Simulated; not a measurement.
**VO2: single point with PBE**

The system is VO2.

```
V O
1.0
     6.01500   -1.84650    0.00000
     6.01500    1.84650    0.00000
    -1.78036    0.00000    6.16820
V O
4 8
Direct
  0.09800 0.09800 0.70000
  0.90200 0.90200 0.30000
  0.19500 0.19500 0.27500
  0.80500 0.80500 0.72500
  0.26200 0.26200 0.62700
  0.73800 0.73800 0.37300
  0.06600 0.06600 0.40500
  0.93400 0.93400 0.59500
  0.13700 0.13700 0.00900
  0.86300 0.86300 0.99100
  0.35800 0.35800 0.27100
  0.64200 0.64200 0.72900
```

```
Program             : unnamed code
Task                : single point
Functional          : PBE
Potentials or basis : built-in PAW
Cutoff              : 420 eV (not typed: the program's choice for these potentials)
k mesh              : 8 × 8 × 5
Occupations         : gaussian, width 0.014 eV
Spin                : collinear spin, ferromagnetic start
Starting moments    : [2.0, 2.0, 2.0, 2.0, 0.0, 0.0, 0.0, 0.0, 0.0, 0.0, 0.0, 0.0] μB
```

```json
{
  "Pressure": "4.0 GPa",
  "Largest force": "3.096 eV/Å",
  "Band gap on the k mesh": "none (metal or under the smearing width)",
  "Net moment": "4.00 μB per cell",
  "Absolute moment": "4.91 μB per cell",
  "Site moments": "V +0.92, +0.62; O -0.02, -0.06, -0.07, -0.04 μB"
}
```

Forces in eV/Å, atoms in the order of the input:
```
V    0.501  0.000  0.242
V   -0.501  0.000 -0.242
V    0.659  0.000  1.906
V   -0.659  0.000 -1.906
O    0.329  0.000  2.050
O   -0.329  0.000 -2.050
O    0.103  0.000 -3.094
O   -0.103  0.000  3.094
O   -0.740  0.000 -0.223
O    0.740  0.000  0.223
O    0.107  0.000  0.138
O   -0.107  0.000 -0.138
```

Stress tensor (GPa, compression positive):
```
 0.81  0.00  0.75
 0.00 -1.71  0.00
 0.75  0.00 13.05
```

Levels at points of the mesh, in eV from the Fermi level:
Spin up:
```tsv
k point	band 50	band 51	band 52	band 53	band 54	band 55
(0.00, 0.00, 0.00)	-0.70	-0.29	-0.02	0.20	0.44	0.80
(0.00, -0.50, 0.00)	-0.18	0.02	0.03	0.22	0.45	0.56
(-0.50, -0.50, 0.00)	-0.62	-0.34	-0.30	0.20	0.27	0.95
```
Spin down:
| k point | band 45 | band 46 | band 47 | band 48 | band 49 | band 50 | band 51 | band 52 |
| --- | --- | --- | --- | --- | --- | --- | --- | --- |
| (0.00, 0.00, 0.00) | -3.31 | -3.28 | -2.89 | -2.37 | 0.62 | 0.73 | 0.91 | 1.28 |
| (0.00, -0.50, 0.00) | -3.05 | -2.81 | -2.77 | -2.66 | 0.59 | 0.94 | 1.23 | 1.24 |
| (-0.50, -0.50, 0.00) | -3.29 | -3.16 | -2.70 | -2.55 | 0.51 | 0.86 | 1.00 | 1.22 |

Wall time 94 s on 4 threads of Intel(R) Xeon(R) Processor @ 2.50GHz (Skylake/Cascade Lake) (shared host), peak memory 1.4 GiB.

Caveat: the pressure holds a Pulay correction of +0.7 GPa for the finite cutoff; semilocal functionals often make such compounds metallic where correlation or magnetic order opens a gap, which also shifts bond lengths; forces of over 1 eV/Å show positions far from the minimum, so gaps and moduli don't describe the material at rest. With open d or f shells a metallic result of PBE can be an artefact of self-interaction; +U or a hybrid may open a gap.
